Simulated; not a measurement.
Level of theory: DFT PBE, scalar-relativistic, plane waves, PAW. All cells share a 420 eV cutoff and Γ-centred k meshes spaced at most about 0.3 Å⁻¹ (about 0.25 or finer for metals, 2π included). No spin polarisation.

Temperature and zero-point effects are left out.

Compare these two cells of SiB3, each relaxed at this level.

1.

Space group Cmcm (No. 63). a = 2.793 Å, b = 9.424 Å, c = 5.799 Å, α = 90.00°, β = 90.00°, γ = 90.00°
```tsv
atom	site	symmetry	x	y	z
Si	4c	m2m	0.0000	0.3520	0.7500
B	4c	m2m	0.0000	0.1338	0.7500
B	8f	m..	0.5000	0.0659	0.8940
```

2.

Space group Cc (No. 9). a = 3.210 Å, b = 5.300 Å, c = 8.774 Å, α = 90.00°, β = 91.04°, γ = 90.00°
```json
{"atom": "Si", "site": "4a", "symmetry": "1", "x": "0.4981", "y": "0.8256", "z": "0.7871"}
{"atom": "B", "site": "4a", "symmetry": "1", "x": "0.4998", "y": "0.1727", "z": "0.6850"}
{"atom": "B", "site": "4a", "symmetry": "1", "x": "0.2572", "y": "0.1039", "z": "0.5114"}
{"atom": "B", "site": "4a", "symmetry": "1", "x": "0.2447", "y": "0.2427", "z": "0.0165"}
```

**Question.** Which is lower in energy, and by how much?

**Answer.** Cell 2 is lower, by 82 meV/atom. Cell 1 has space group Cmcm (No. 63), 9.5 Å³/atom and no gap on its mesh; cell 2 has space group Cc (No. 9), 9.3 Å³/atom and no gap. Counting B atoms around Si (those within 1.25 times the shortest such distance or 1.15 times the sum of covalent radii), cell 1 and cell 2 both have Si 5. Cell 1 and cell 2 both hold B–B nets. Even the lower one lies +0.32 eV/atom against the reference forms of the elements (uncorrected), so neither is stable at this level. Origin: cell 1, invented; cell 2, invented, then shaken at random and relaxed again. The lowest form computed isn't among them: it has space group Imma (No. 74), 10.3 Å³/atom, is reached from a Materials Project cell and lies 0.36 eV/atom below the best shown.

Cells relaxed within their symmetry can be saddle points. Some types were kept out of the candidates beforehand, so the set may lack a known form.
